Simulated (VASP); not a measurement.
# TiPt (Pm-3m) in VASP: a series of runs

One crystal, TiPt, is run at these levels: PBE; tasks: single point, relaxation of cell and atoms.

Program: VASP 6.6.1. These are calculated values, not measurements. Logs are shortened: lines on timing, memory, paths and dates and some standing lists are left out, and cuts for length are marked.

### Step 1. The cell of the first run

Symmetry: Pm-3m, No. 221, cubic system. The conventional cell has a = 3.180 Å, b = 3.180 Å, c = 3.180 Å, α = 90.00°, β = 90.00°, γ = 90.00°. Around Ti (site symmetry m-3m) lie 8 Pt at 2.75 Å. Pt (site symmetry m-3m) has 8 Ti at 2.75 Å as nearest neighbours.

The cell comes from a database or a generator and needn't be the stable form of this composition.

### Step 2. Single point, PBE

INCAR

```
SYSTEM = TiPt
PREC = Accurate
ENCUT = 520
EDIFF = 1E-6
ISMEAR = -1
SIGMA = 0.05
LREAL = .FALSE.
LASPH = .TRUE.
NELM = 80
ALGO = Normal
ISIF = 2
LWAVE = .FALSE.
LCHARG = .TRUE.
GGA = PE
LELF = .TRUE.
LVHAR = .TRUE.
NBANDS = 18
```

KPOINTS

```
regular mesh
0
G
  10 10 10
  0 0 0
```

POSCAR

```
TiPt
1.0
    3.1804284780      0.0000000000      0.0000000000
    0.0000000000      3.1804284780      0.0000000000
    0.0000000000      0.0000000000      3.1804284780
Ti Pt
1 1
Direct
    0.5000000000      0.5000000000      0.5000000000
    0.0000000000      0.0000000000      0.0000000000
```

Potentials or basis: VASP PAW PBE potentials, release 64 (Ti_sv, Pt).

The run is started by

```sh
$ cat potpaw_PBE.64/Ti_sv/POTCAR potpaw_PBE.64/Pt/POTCAR > POTCAR
$ mpirun -np 1 vasp_std > vasp.out
```

OUTCAR:

```text
SYSTEM = TiPt
   PREC = Accurate
   ENCUT = 520
   EDIFF = 1E-6
   ISMEAR = -1
   LREAL = .FALSE.
   LASPH = .TRUE.
   NELM = 80
   ISIF = 2
   GGA = PE

 ion  position               nearest neighbor table
   1  0.500  0.500  0.500-   2 2.75   2 2.75   2 2.75   2 2.75   2 2.75   2 2.75   2 2.75   2 2.75

   2  0.000  0.000  0.000-   1 2.75   1 2.75   1 2.75   1 2.75   1 2.75   1 2.75   1 2.75   1 2.75

  LATTYP: Found a simple cubic cell.
 ALAT       =     3.1804284780

  Lattice vectors:

 A1 = (   3.1804284780,   0.0000000000,   0.0000000000)
 A2 = (   0.0000000000,   3.1804284780,   0.0000000000)
 A3 = (   0.0000000000,   0.0000000000,   3.1804284780)

Analysis of symmetry for initial positions (statically):
=====================================================================
 Subroutine PRICEL returns:
 Original cell was already a primitive cell.

 Routine SETGRP: Setting up the symmetry group for a
 simple cubic supercell.

 Subroutine GETGRP returns: Found 48 space group operations
 (whereof 48 operations were pure point group operations)
 out of a pool of 48 trial point group operations.

The static configuration has the point symmetry O_h .

Analysis of symmetry for dynamics (positions and initial velocities):
=====================================================================
 Subroutine PRICEL returns:
 Original cell was already a primitive cell.

 Routine SETGRP: Setting up the symmetry group for a
 simple cubic supercell.

 Subroutine GETGRP returns: Found 48 space group operations
 (whereof 48 operations were pure point group operations)
 out of a pool of 48 trial point group operations.

The dynamic configuration has the point symmetry O_h .

 Subroutine INISYM returns: Found 48 space group operations
 (whereof 48 operations are pure point group operations),
 and found     1 'primitive' translations

----------------------------------------------------------------------------------------

                                     Primitive cell

  volume of cell :      32.1704

  direct lattice vectors                    reciprocal lattice vectors
     3.180428478  0.000000000  0.000000000     0.314423043  0.000000000  0.000000000
     0.000000000  3.180428478  0.000000000     0.000000000  0.314423043  0.000000000
     0.000000000  0.000000000  3.180428478     0.000000000  0.000000000  0.314423043

  length of vectors
     3.180428478  3.180428478  3.180428478     0.314423043  0.314423043  0.314423043

  position of ions in fractional coordinates (direct lattice)
     0.500000000  0.500000000  0.500000000
     0.000000000  0.000000000  0.000000000

  ion indices of the primitive-cell ions
   primitive index   ion index
                 1           1
                 2           2

----------------------------------------------------------------------------------------

 KPOINTS: regular mesh

Automatic generation of k-mesh.
 Grid dimensions read from file:
 generate k-points for:   10   10   10

 Generating k-lattice:

  Cartesian coordinates                     Fractional coordinates (reciprocal lattice)
     0.031442304  0.000000000  0.000000000     0.100000000  0.000000000  0.000000000
     0.000000000  0.031442304  0.000000000     0.000000000  0.100000000  0.000000000
     0.000000000  0.000000000  0.031442304     0.000000000  0.000000000  0.100000000

  Length of vectors
     0.031442304  0.031442304  0.031442304

  Shift w.r.t. Gamma in fractional coordinates (k-lattice)
     0.000000000  0.000000000  0.000000000

 Subroutine IBZKPT returns following result:
 ===========================================

 Found     56 irreducible k-points:

 Following reciprocal coordinates:
            Coordinates               Weight
  0.000000  0.000000  0.000000      1.000000
  0.100000  0.000000  0.000000      6.000000
  0.200000  0.000000  0.000000      6.000000
  0.300000  0.000000  0.000000      6.000000
  0.400000  0.000000  0.000000      6.000000
  0.500000  0.000000  0.000000      3.000000
[... 16 lines left out ...]
  0.200000  0.100000  0.100000     24.000000
  0.300000  0.100000  0.100000     24.000000
 [... further k-points ...]
   k-points           NKPTS =     56   k-points in BZ     NKDIM =     56   number of bands    NBANDS=     18
   number of dos      NEDOS =    301   number of ions     NIONS =      2
   total plane-waves  NPLWV =  13824
   dimension x,y,z NGX =    24 NGY =   24 NGZ =   24
   dimension x,y,z NGXF=    48 NGYF=   48 NGZF=   48
   ions per type =               1   1
   NGX,Y,Z   is equivalent  to a cutoff of  12.55, 12.55, 12.55 a.u.
   NGXF,Y,Z  is equivalent  to a cutoff of  25.09, 25.09, 25.09 a.u.
 SYSTEM =  TiPt
   PREC   = accura    normal or accurate (medium, high low for compatibility)
   ISTART =      0    job   : 0-new  1-cont  2-samecut
   ICHARG =      2    charge: 1-file 2-atom 10-const
   ISPIN  =      1    spin polarized calculation?
   LNONCOLLINEAR =      F non collinear calculations
   LSORBIT =      F    spin-orbit coupling
   LASPH  =      T    aspherical Exc in radial PAW
   ENCUT  =  520.0 eV  38.22 Ry    6.18 a.u.   5.91  5.91  5.91*2*pi/ulx,y,z
   NELM   =     80;   NELMIN=  2; NELMDL= -5     # of ELM steps
   EDIFF  = 0.1E-05   stopping-criterion for ELM
   LREAL  =      F    real-space projection
   EDIFFG = 0.1E-04   stopping-criterion for IOM
   NSW    =      0    number of steps for IOM
   IBRION =     -1    ionic relax: 0-MD 1-quasi-New 2-CG
   NFREE  =      0    steps in history (QN), initial steepest desc. (CG)
   ISIF   =      2    stress and relaxation
   ISYM   =      2    0-nonsym 1-usesym 2-fastsym
   POTIM  = 0.5000    time-step for ionic-motion
   TEBEG  =    0.0;   TEEND  =   0.0 temperature during run
   PSTRESS=    0.0 pullay stress
   NELECT =      22.0000    total number of electrons
   NUPDOWN=      -1.0000    fix difference up-down
   EMIN   =  10.00;   EMAX   =-10.00  energy-range for DOS
   EFERMI =   0.00;   METHOD = LEGACY
   ISMEAR =    -1;   SIGMA  =   0.05  broadening in eV -4-tet -1-fermi 0-gaus
   EFERMI_NEDOS =   21; number of points for ismear=-14 and -15
   IALGO  =     38    algorithm
   IMIX   =      4    mixing-type and parameters
     AMIX     =   0.40;   BMIX     =  1.00
     AMIX_MAG =   1.60;   BMIX_MAG =  1.00
  volume/ion in A,a.u.               =      16.09       108.55
  Fermi-wavevector in a.u.,A,eV,Ry     =   1.442326  2.725601 28.304257  2.080304
  Thomas-Fermi vector in A             =   2.560859
   LORBIT       =      0    0 simple, 1 ext, 2 COOP (PROOUT), +10 PAW based schemes
   GGA     = PE    functional components
   LHFCALC =     F    Hartree Fock is set to
   AEXX    =    0.0000 exact exchange contribution
   IVDW    =     0    specifies the selected vdW correction
   LEPSILON=     F    determine dielectric tensor
   LRPA    =     F    only Hartree local field effects (RPA)
 non-spin polarized calculation
  energy-cutoff  :      520.00
  volume of cell :       32.17
 maximum number of plane-waves:       912
 NGX is ok and might be reduce to    24
   NGX = 11   NGY = 11   NGZ = 11

 number of electron      21.9999999 magnetization

 Free energy of the ion-electron system (eV)
  ---------------------------------------------------
  ext. energy  EPLUGINS =         0.00000000
  ---------------------------------------------------
  free energy    TOTEN  =       -15.51248483 eV

  energy without entropy =      -15.49162024  energy(sigma->0) =      -15.50205254

 E-fermi :  10.2025     XC(G=0): -12.4871

 val. band max:       10.1745875515   @ k =   0.5000   0.2000   0.1000
 cond. band min:      10.2196062401   @ k =   0.4000   0.4000   0.0000
 fundamental gap:      0.0450186886
 Fermi energy:        10.2024565827

 k-point     1 :       0.0000    0.0000    0.0000
  band No.  band energies     occupation
      1     -47.4457      2.00000
      2     -23.5972      2.00000
      3     -23.5972      2.00000
      4     -23.5972      2.00000
      5       1.5534      2.00000
      6       4.6059      2.00000
[... 10 lines left out ...]
     17      17.7101      0.00000
     18      17.7101      0.00000

 k-point     2 :       0.1000    0.0000    0.0000
  band No.  band energies     occupation
      1     -47.4442      2.00000
      2     -23.6130      2.00000
      3     -23.5965      2.00000
      4     -23.5965      2.00000
      5       1.7429      2.00000
      6       4.6803      2.00000
[... 10 lines left out ...]
     17      18.2485      0.00000
     18      18.2485      0.00000

 k-point     3 :       0.2000    0.0000    0.0000
  band No.  band energies     occupation
      1     -47.4405      2.00000
      2     -23.6543      2.00000
      3     -23.5945      2.00000
      4     -23.5945      2.00000
      5       2.2821      2.00000
      6       4.8907      2.00000
[... 10 lines left out ...]
     17      19.5819      0.00000
     18      19.5819      0.00000

 k-point     4 :       0.3000    0.0000    0.0000
  band No.  band energies     occupation
      1     -47.4358      2.00000
      2     -23.7050      2.00000
      3     -23.5921      2.00000
      4     -23.5921      2.00000
      5       3.0655      2.00000
      6       5.1919      2.00000
[... 10 lines left out ...]
     17      21.3211      0.00000
     18      21.3211      0.00000

 k-point     5 :       0.4000    0.0000    0.0000
  band No.  band energies     occupation
      1     -47.4321      2.00000
      2     -23.7457      2.00000
      3     -23.5901      2.00000
      4     -23.5901      2.00000
      5       3.8435      2.00000
      6       5.4864      2.00000
[... 10 lines left out ...]
     17      23.1806      0.00000
     18      23.1806      0.00000

 k-point     6 :       0.5000    0.0000    0.0000
  band No.  band energies     occupation
      1     -47.4306      2.00000
      2     -23.7612      2.00000
      3     -23.5893      2.00000
      4     -23.5893      2.00000
      5       4.1886      2.00000
      6       5.6172      2.00000
[... 10 lines left out ...]
     17      24.3768      0.00000
     18      24.4218      0.00000

 k-point     7 :       0.1000    0.1000    0.0000
  band No.  band energies     occupation
      1     -47.4428      2.00000
      2     -23.6140      2.00000
      3     -23.6102      2.00000
      4     -23.5956      2.00000
      5       1.9281      2.00000
      6       4.7719      2.00000
[... 10 lines left out ...]
     17      17.4831      0.00000
     18      18.6934      0.00000

 k-point     8 :       0.2000    0.1000    0.0000
  band No.  band energies     occupation
      1     -47.4391      2.00000
      2     -23.6530      2.00000
      3     -23.6094      2.00000
      4     -23.5935      2.00000
      5       2.4528      2.00000
      6       4.9761      2.00000
[... 10 lines left out ...]
     17      18.6091      0.00000
     18      19.8685      0.00000
[... 229 lines left out ...]
     17      16.7277      0.00000
     18      19.9215      0.00000

 k-point    20 :       0.5000    0.4000    0.0000
  band No.  band energies     occupation
      1     -47.4196      2.00000
      2     -23.7338      2.00000
      3     -23.7175      2.00000
      4     -23.5744      2.00000
      5       4.3816      2.00000
      6       4.5267      2.00000
[... 10 lines left out ...]
     17      16.5967      0.00000
     18      19.4435      0.00000

 k-point    21 :       0.5000    0.5000    0.0000
  band No.  band energies     occupation
      1     -47.4185      2.00000
      2     -23.7309      2.00000
      3     -23.7309      2.00000
      4     -23.5729      2.00000
      5       4.3488      2.00000
      6       4.4164      2.00000
[... 10 lines left out ...]
     17      16.1180      0.00000
     18      19.0785      0.00000

 k-point    22 :       0.1000    0.1000    0.1000
  band No.  band energies     occupation
      1     -47.4414      2.00000
      2     -23.6144      2.00000
      3     -23.6094      2.00000
      4     -23.6094      2.00000
      5       2.1103      2.00000
      6       4.8951      2.00000
[... 10 lines left out ...]
     17      17.7864      0.00000
     18      17.8271      0.00000

 k-point    23 :       0.2000    0.1000    0.1000
  band No.  band energies     occupation
      1     -47.4378      2.00000
      2     -23.6517      2.00000
      3     -23.6091      2.00000
      4     -23.6074      2.00000
      5       2.6246      2.00000
      6       5.0810      2.00000
[... 10 lines left out ...]
     17      18.7085      0.00000
     18      19.0318      0.00000

 k-point    24 :       0.3000    0.1000    0.1000
  band No.  band energies     occupation
      1     -47.4333      2.00000
      2     -23.7009      2.00000
      3     -23.6052      2.00000
      4     -23.6050      2.00000
      5       3.3591      2.00000
      6       5.3454      2.00000
[... 10 lines left out ...]
     17      19.9011      0.00000
     18      20.5947      0.00000

 [... further k-points ...]
[... 5 lines left out ...]
  --------------------------------------------------------------------------------------
  -------------------------------------------------------------------------------------
  Total       -0.0390130     -0.0390130     -0.0390130      0.0000000      0.0000000      0.0000000
  in kB       -1.9429540     -1.9429540     -1.9429540      0.0000000      0.0000000      0.0000000
  external PRESSURE =      -1.9429540 kB  Pullay stress =       0.0000000 kB

 VOLUME and BASIS-vectors are now :
 -----------------------------------------------------------------------------
  energy-cutoff  :      520.00
  volume of cell :       32.17
      direct lattice vectors                 reciprocal lattice vectors
     3.180428478  0.000000000  0.000000000     0.314423043  0.000000000  0.000000000
     0.000000000  3.180428478  0.000000000     0.000000000  0.314423043  0.000000000
     0.000000000  0.000000000  3.180428478     0.000000000  0.000000000  0.314423043

 POSITION                                       TOTAL-FORCE (eV/Angst)
 -----------------------------------------------------------------------------------
      1.59021      1.59021      1.59021         0.000000      0.000000      0.000000
      0.00000      0.00000      0.00000         0.000000      0.000000      0.000000
 -----------------------------------------------------------------------------------
    total drift:                                0.000000      0.000000     -0.000000

  FREE ENERGIE OF THE ION-ELECTRON SYSTEM (eV)
  ---------------------------------------------------
  free  energy   TOTEN  =       -15.5124848327 eV

  energy  without entropy=      -15.4916202395  energy(sigma->0) =      -15.50205254
```

It took 15 s on 1 thread of Intel Xeon Platinum 8488C (Sapphire Rapids), shared host; peak memory 0.16 GiB.

Results:

```
Free energy            : -15.5125 eV
Pressure               : -0.2 GPa
Band gap on the k mesh : none (metal or under the smearing width)
```

Levels at points of the mesh, in eV from the Fermi level:
```tsv
k point	band 8	band 9	band 10	band 11	band 12	band 13	band 14	band 15
(0.00, 0.00, 0.00)	-2.96	-2.96	-2.96	0.64	0.64	2.22	2.22	2.22
(0.50, 0.00, 0.00)	-3.37	-3.37	-2.41	-1.02	-0.69	0.16	0.16	1.34
(0.50, 0.50, 0.00)	-4.16	-1.46	-0.84	0.07	0.07	1.03	2.14	2.45
(0.50, 0.50, 0.50)	-1.94	-1.94	-1.94	-1.40	-1.40	2.20	2.20	3.95
```

### Step 3. Relaxation of cell and atoms, PBE

INCAR

```
  PREC = Accurate
  ENCUT = 600
  EDIFF = 1E-6
  ISMEAR = -1
  SIGMA = 0.05
  LREAL = F
  LASPH = T
  NELM = 60
  ALGO = Normal
  ISIF = 3
  LWAVE = F
  LCHARG = F
  GGA = PE
  IBRION = 2
  NSW = 100
  EDIFFG = -0.005
```

KPOINTS

```
regular mesh
0
Gamma
  10 10 10
```

POSCAR

```
TiPt
1.0
    3.1471886123      0.0000000000      0.0000000000
    0.0000000000      3.1471886123      0.0000000000
    0.0000000000      0.0000000000      3.1471886123
Ti Pt
1 1
Direct
    0.5000000000      0.5000000000      0.5000000000
    0.0000000000      0.0000000000      0.0000000000
```

Potentials or basis: VASP PAW PBE potentials, release 64 (Ti_sv, Pt).

The run is started by

```sh
$ cat potpaw_PBE.64/Ti_sv/POTCAR potpaw_PBE.64/Pt/POTCAR > POTCAR
$ mpirun -np 1 vasp_std > vasp.out
```

It took 75 s on 1 thread of Intel Xeon Platinum 8488C (Sapphire Rapids), shared host; peak memory 0.19 GiB.

Results (log left out):

```
Free energy                            : -15.5120 eV
Relaxed volume                         : 16.07 Å³/atom
Relaxed cell                           : a = 3.179 Å, b = 3.179 Å, c = 3.179 Å, α = 90.00°, β = 90.00°, γ = 90.00°
Space group after relaxing (to 0.05 Å) : Pm-3m (No. 221)
Energy gained by relaxing              : 8.9 meV/atom
Ionic steps                            : 4
Pressure after relaxing                : 0.0 GPa
Band gap on the k mesh                 : none (metal or under the smearing width)
```

The path:
| step | energy change (eV) | largest force (eV/Å) | pressure (GPa) | volume (Å³) |
| --- | --- | --- | --- | --- |
| 1 | 0.0000 | 0.0000 | 6.02 | 31.17 |
| 2 | 0.0315 | 0.0000 | -8.59 | 33.89 |
| 3 | -0.0177 | 0.0000 | -0.08 | 32.16 |
| 4 | -0.0178 | 0.0000 | -0.04 | 32.14 |

Final structure:
```xyz
2
Lattice="3.1793 0.0000 0.0000 0.0000 3.1793 0.0000 0.0000 0.0000 3.1793" Properties=species:S:1:pos:R:3 pbc="T T T"
Ti    1.5897    1.5897    1.5897
Pt    0.0000    0.0000    0.0000
```

Levels at points of the mesh, in eV from the Fermi level:
| k point | band 8 | band 9 | band 10 | band 11 | band 12 | band 13 | band 14 | band 15 |
| --- | --- | --- | --- | --- | --- | --- | --- | --- |
| (0.00, 0.00, 0.00) | -2.97 | -2.97 | -2.97 | 0.64 | 0.64 | 2.22 | 2.22 | 2.22 |
| (0.50, 0.00, 0.00) | -3.37 | -3.37 | -2.41 | -1.02 | -0.69 | 0.16 | 0.16 | 1.35 |
| (0.50, 0.50, 0.00) | -4.17 | -1.46 | -0.84 | 0.07 | 0.07 | 1.03 | 2.14 | 2.45 |
| (0.50, 0.50, 0.50) | -1.95 | -1.95 | -1.95 | -1.40 | -1.40 | 2.21 | 2.21 | 3.96 |

The run has no spin-orbit coupling, so splittings on Pt are missing.
